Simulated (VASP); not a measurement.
Y2Si3Rh, 24 atoms in the cell. The structure is hexagonal, space group P6_3/mmc (No. 194). The conventional cell has a = 8.172 Å, b = 8.172 Å, c = 7.918 Å, α = 90.00°, β = 90.00°, γ = 120.00°. Around Y (site symmetry -6m2) lie 12 Si at 3.08 to 3.09 Å. Around Y (site symmetry mm2) lie 4 Rh at 3.02 to 3.16 Å and 8 Si at 3.04 to 3.12 Å. Si (site symmetry m) is surrounded by 2 Si at 2.36 Å and 1 Rh at 2.37 Å. Around Rh (site symmetry 3m) lie 3 Si at 2.37 Å. The cell is a database's computed one.

```yaml
Program: VASP 6.6.1
Task: relaxation of cell and atoms
Functional: PBE
Potentials_or_basis: VASP PAW PBE potentials, release 64 (Y_sv, Si, Rh_pv)
Cutoff: 600 eV
k_mesh: 6 × 6 × 5
Occupations: methfessel-paxton, width 0.1 eV
Spin: no spin polarisation
Further_INCAR_settings: ALGO = Normal; EDIFF = 1e-07; IBRION = 2; EDIFFG = -0.005; NSW = 90; ISIF = 3
```

Potentials or basis: VASP PAW PBE potentials, release 64 (Y_sv, Si, Rh_pv).

The run is started by

```bash
$ cat potpaw_PBE.64/Y_sv/POTCAR potpaw_PBE.64/Si/POTCAR potpaw_PBE.64/Rh_pv/POTCAR > POTCAR
$ mpirun -np 8 vasp_std > vasp.out
```

Hardware: 8 MPI ranks on Intel(R) Xeon(R) Platinum 8488C (Sapphire Rapids), with other jobs on the host.

Q: How long does it take, and how much memory?

A: It took 46 min on 8 MPI ranks on Intel(R) Xeon(R) Platinum 8488C (Sapphire Rapids) (shared host), peak memory 1.4 GiB a rank. Counts: scf iterations 69, k points 21, ion steps 7.
